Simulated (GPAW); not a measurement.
# TaF3 (Pm-3m) in GPAW: single point with PBE

Aim: the single point of TaF3 with PBE.

All numbers are computed with GPAW 26.7.0; they aren't measurements. Logs are shortened: lines on timing, memory, paths and dates and some standing lists are left out, and cuts for length are marked. The log counts tension as positive stress, the text compression.

**1. The crystal as given**

It takes space group Pm-3m (No. 221, cubic). Conventional cell: a = 3.901 Å, b = 3.901 Å, c = 3.901 Å, α = 90.00°, β = 90.00°, γ = 90.00°. Around Ta (site symmetry m-3m) lie 6 F at 1.95 Å. F (site symmetry 4/mmm) is surrounded by 2 Ta at 1.95 Å.

**2. Single point, PBE**

Contents of run.py:

```python
from ase.dft.bandgap import bandgap
from ase.io import read, write
from ase.units import GPa
from gpaw import GPAW, PW

atoms = read('POSCAR')

calc = GPAW(mode=PW(600),
            xc='PBE',
            kpts={'size': (6, 6, 6), 'gamma': True},
            occupations={'name': 'fermi-dirac', 'width': 0.05},
            nbands=31,
            maxiter=120,
            txt='gpaw.txt')
atoms.calc = calc
energy = atoms.get_potential_energy()
forces = atoms.get_forces()
stress = atoms.get_stress()
calc.write('gs.gpw')
write('result.traj', atoms)
print(f'Energy: {energy:.6f} eV')
print('Forces (eV/A):')
print(forces.round(4))
print('Stress (GPa):', (stress / GPa).round(3))
print('Fermi level:', round(calc.get_fermi_level(), 4), 'eV')
print(f'Gap: {bandgap(calc)[0]:.4f} eV, direct: {bandgap(calc, direct=True)[0]:.4f} eV')
```

Contents of POSCAR:

```
TaF3
1.0
    3.9012000000      0.0000000000      0.0000000000
    0.0000000000      3.9012000000      0.0000000000
    0.0000000000      0.0000000000      3.9012000000
Ta F
1 3
Direct
    0.0000000000      0.0000000000      0.0000000000
    0.0000000000      0.0000000000      0.5000000000
    0.0000000000      0.5000000000      0.0000000000
    0.5000000000      0.0000000000      0.0000000000
```

Potentials or basis: GPAW PAW data sets (gpaw-data 1.2.1), pw.

On the command line:

```console
$ OMP_NUM_THREADS=1 python run.py
```

gpaw.txt:

```text
__  _  _
 | _ |_)|_||  |
 |__||  | ||/\| - 26.7.0

Input parameters:
  mode=PW(ecut=600.0),
  kpts=MonkhorstPack(size=(6, 6, 6), gamma=True),
  maxiter=120,
  nbands=31,
  occupations=Occupations(name='fermi-dirac', width=0.05),
  xc=XC(name='PBE')

Diagonalizing LCAO Hamiltonian
Converting LCAO to pw mode
   .---------.
  /|         |
 * |         |
 | |         |
 | |         |
 F .---------.
 |F         /
 Ta---F----*

Atoms  # Å, Bohr magnetons
|   | symbol |        x |        y |        z |    initial magnetic moments |
|---|--------|----------|----------|----------|-----------------------------|
| 0 |     Ta | 0.000000 | 0.000000 | 0.000000 | ( 0.0000,  0.0000,  0.0000) |
| 1 |      F | 0.000000 | 0.000000 | 1.950600 | ( 0.0000,  0.0000,  0.0000) |
| 2 |      F | 0.000000 | 1.950600 | 0.000000 | ( 0.0000,  0.0000,  0.0000) |
| 3 |      F | 1.950600 | 0.000000 | 0.000000 | ( 0.0000,  0.0000,  0.0000) |

Unit cell  # Å
| periodic |        x |        y |        z |  lengths |    angles |
|----------|----------|----------|----------|----------|-----------|
|      yes | 3.901200 | 0.000000 | 0.000000 | 3.901200 | 90.000000 |
|      yes | 0.000000 | 3.901200 | 0.000000 | 3.901200 | 90.000000 |
|      yes | 0.000000 | 0.000000 | 3.901200 | 3.901200 | 90.000000 |

Number of symmetries: 48
Symmetry operations  # r_c * U_cc + t_c -> r_c
|    | kind |            matrix            |
|----|------|------------------------------|
|  0 |  E   |  1, 0, 0,  0, 1, 0,  0, 0, 1 |
|  1 |  σ   |  1, 0, 0,  0, 1, 0,  0, 0,-1 |
|  2 |  σ   |  1, 0, 0,  0, 0, 1,  0, 1, 0 |
|  3 |  C4  |  1, 0, 0,  0, 0, 1,  0,-1, 0 |
|  4 |  C4  |  1, 0, 0,  0, 0,-1,  0, 1, 0 |
|  5 |  σ   |  1, 0, 0,  0, 0,-1,  0,-1, 0 |
|  6 |  σ   |  1, 0, 0,  0,-1, 0,  0, 0, 1 |
|  7 |  C2  |  1, 0, 0,  0,-1, 0,  0, 0,-1 |
|  8 |  σ   |  0, 1, 0,  1, 0, 0,  0, 0, 1 |
|  9 |  C2  |  0, 1, 0,  1, 0, 0,  0, 0,-1 |
| 10 |  C3  |  0, 1, 0,  0, 0, 1,  1, 0, 0 |
| 11 |  S6  |  0, 1, 0,  0, 0, 1, -1, 0, 0 |
| 12 |  S6  |  0, 1, 0,  0, 0,-1,  1, 0, 0 |
| 13 |  C3  |  0, 1, 0,  0, 0,-1, -1, 0, 0 |
| 14 |  C4  |  0, 1, 0, -1, 0, 0,  0, 0, 1 |
| 15 |  S4  |  0, 1, 0, -1, 0, 0,  0, 0,-1 |
| 16 |  C3  |  0, 0, 1,  1, 0, 0,  0, 1, 0 |
| 17 |  S6  |  0, 0, 1,  1, 0, 0,  0,-1, 0 |
| 18 |  σ   |  0, 0, 1,  0, 1, 0,  1, 0, 0 |
| 19 |  C4  |  0, 0, 1,  0, 1, 0, -1, 0, 0 |
| 20 |  C2  |  0, 0, 1,  0,-1, 0,  1, 0, 0 |
| 21 |  S4  |  0, 0, 1,  0,-1, 0, -1, 0, 0 |
| 22 |  S6  |  0, 0, 1, -1, 0, 0,  0, 1, 0 |
| 23 |  C3  |  0, 0, 1, -1, 0, 0,  0,-1, 0 |
| 24 |  S6  |  0, 0,-1,  1, 0, 0,  0, 1, 0 |
| 25 |  C3  |  0, 0,-1,  1, 0, 0,  0,-1, 0 |
| 26 |  C4  |  0, 0,-1,  0, 1, 0,  1, 0, 0 |
| 27 |  σ   |  0, 0,-1,  0, 1, 0, -1, 0, 0 |
| 28 |  S4  |  0, 0,-1,  0,-1, 0,  1, 0, 0 |
| 29 |  C2  |  0, 0,-1,  0,-1, 0, -1, 0, 0 |
| 30 |  C3  |  0, 0,-1, -1, 0, 0,  0, 1, 0 |
| 31 |  S6  |  0, 0,-1, -1, 0, 0,  0,-1, 0 |
| 32 |  C4  |  0,-1, 0,  1, 0, 0,  0, 0, 1 |
| 33 |  S4  |  0,-1, 0,  1, 0, 0,  0, 0,-1 |
| 34 |  S6  |  0,-1, 0,  0, 0, 1,  1, 0, 0 |
| 35 |  C3  |  0,-1, 0,  0, 0, 1, -1, 0, 0 |
| 36 |  C3  |  0,-1, 0,  0, 0,-1,  1, 0, 0 |
| 37 |  S6  |  0,-1, 0,  0, 0,-1, -1, 0, 0 |
| 38 |  σ   |  0,-1, 0, -1, 0, 0,  0, 0, 1 |
| 39 |  C2  |  0,-1, 0, -1, 0, 0,  0, 0,-1 |
| 40 |  σ   | -1, 0, 0,  0, 1, 0,  0, 0, 1 |
| 41 |  C2  | -1, 0, 0,  0, 1, 0,  0, 0,-1 |
| 42 |  C2  | -1, 0, 0,  0, 0, 1,  0, 1, 0 |
| 43 |  S4  | -1, 0, 0,  0, 0, 1,  0,-1, 0 |
| 44 |  S4  | -1, 0, 0,  0, 0,-1,  0, 1, 0 |
| 45 |  C2  | -1, 0, 0,  0, 0,-1,  0,-1, 0 |
[... 69 lines left out ...]
    |   6p |  0.000 |      -1.396 |    1.349 |
    |   5d |  3.000 |      -3.603 |    1.307 |
    |    d |        |      23.609 |    1.307 |

    Using partial waves for Ta as LCAO basis

  F:
    name:    Fluorine
    Z:       9.0
    valence: 7
    core:    2
    charge:  0.0  # [|e|]
    compensation charges:
      type: gauss
      rc: 0.20  # [Å]
      lmax: 2
    cutoffs:
      filter: 1.14  # [Å]
      core: 0.74  # [Å]
    projectors
    | kind |    occ | energy [eV] | rcut [Å] |
    |------|--------|-------------|----------|
    |   2s |  2.000 |     -29.898 |    0.635 |
    |   2p |  5.000 |     -11.110 |    0.635 |
    |    s |        |      -2.687 |    0.635 |
    |    p |        |      16.102 |    0.635 |
    |    d |        |       0.000 |    0.635 |

    Using partial waves for F as LCAO basis

Reference energy: -432314.683757  # eV

eigensolver:
  PPCG
  Converge bands: occupied
  niter=2

density mixing:
  MSR1-Mixer
  Pratt-step length: 0.05
  Maximum mixing coefficient: 0.75
  Old densities: 10
  SVD Regularization: 0.005
  Good broyden scale: 1.0
  Trust region scale: 1.0
  Backstep threshold: 4.0
  History deletion threshold: 6.0
  Fourier metric: weight=20.0, sigma=0.015

occupation numbers:
  Fermi-Dirac:
    width: 0.0500  # eV

poisson solver:
  ecut: 4800.0  # eV

xc functional:
  name: PBE with 2 nearest neighbor stencil

convergence criteria:
- Maximum [total energy] change in last 3 cyles: 0.0005 eV / valence electron
- Maximum integral of absolute [dens]ity change: 0.0001 electrons / valence electron
- Maximum integral of absolute [eigenst]ate change: 4e-08 eV^2 / valence electron
maximum number of iterations: 120

SCF iterations
|iter     | |      energy | eigst |  dens |
|---------|-|-------------|-------|-------|
|iter:   1| |  -25.146273 | -0.04 |       |
|iter:   2| |  -24.820969 | -2.19 | -1.14 |
|iter:   3| |  -23.899323 | -0.95 | -1.19 |
|iter:   4| |  -23.906364 | -3.29 | -1.72 |
|iter:   5| |  -23.910623c| -3.70 | -2.04 |
|iter:   6| |  -23.911090c| -4.80 | -2.63 |
|iter:   7| |  -23.911104c| -6.26 | -3.49 |
|iter:   8| |  -23.911105c| -7.59c| -4.18c|

Converged in 8 steps
Energy contributions relative to reference atoms: (reference = -432314.683757)

Energy contributions:
  Kinetic:          69.489712
  Coulomb:         -65.112655
  Zero:              0.475264
  External:          0.000000
  Xc:              -28.751881
  Entropy:          -0.023091
  Spinorbit:         0.000000
  ----------------------------
  Free energy:     -23.922650
  Extrapolated:    -23.911105

dipole moment: (-37.090407, -37.090407, -37.090407)  # |e|*Ang

Fermi level: 7.466
Eigenvalues  # (at kpt = [0.000, 0.000, 0.000])
| band index |      eig [eV] | occ [0-2] |
|------------|---------------|-----------|
|          0 |       -62.600 |     2.000 |
|        ... |               |           |
|         12 |        -1.813 |     2.000 |
|         13 |        -1.767 |     2.000 |
|         14 |        -1.767 |     2.000 |
|         15 |        -1.767 |     2.000 |
|         16 |         6.184 |     2.000 |
|         17 |         6.184 |     2.000 |
[... 8 lines left out ...]
|         26 |        16.870 |     0.000 |
|         27 |        16.870 |     0.000 |
|        ... |               |           |
|         30 |        24.166 |     0.000 |

No gap
No difference between direct/indirect transitions

Forces  # eV/Ang
|       x |       y |        z |
|---------|---------|----------|
| 0.00000 | 0.00000 |  0.00000 |  # Ta   0
| 0.00000 | 0.00000 |  0.00000 |  # F    1
| 0.00000 | 0.00000 | -0.00000 |  # F    2
| 0.00000 | 0.00000 |  0.00000 |  # F    3

Stress tensor  # eV/Ang^3
|         x |         y |         z |
|-----------|-----------|-----------|
| -0.161758 | -0.000000 |  0.000000 |
| -0.000000 | -0.161758 |  0.000000 |
|  0.000000 |  0.000000 | -0.161758 |

# Writing to gs.gpw (mode='')
```

Wall time 18 s (1 thread of Arm Neoverse V2, shared host); peak memory 0.17 GiB.

What came out:

```
Free energy            : -23.9227 eV
Pressure               : 25.9 GPa
Band gap on the k mesh : none (metal or under the smearing width)
```

Levels at points of the mesh, in eV from the Fermi level:
```
           k point  band 14  band 15  band 16  band 17  band 18  band 19  band 20  band 21
(0.00, 0.00, 0.00)    -9.23    -9.23    -9.23    -1.28    -1.28    -1.28    -0.51     2.59
(0.50, 0.00, 0.00)    -9.42    -9.24    -9.24    -1.19     0.33     0.33     2.24     2.37
(0.50, 0.50, 0.00)    -9.66    -9.66    -8.61     0.43     0.43     1.46     3.29     4.84
(0.50, 0.50, 0.50)    -8.60    -8.60    -8.60     1.73     1.73     1.73     3.64     7.45
```

Caveat: the cutoff is short for stress and forces, so pressures can be off by a GPa or more; so large a pressure means that the cell lies far from this level's equilibrium, or that cutoff or potentials fall short. Spin-orbit coupling is left out, which matters for the levels of Ta.
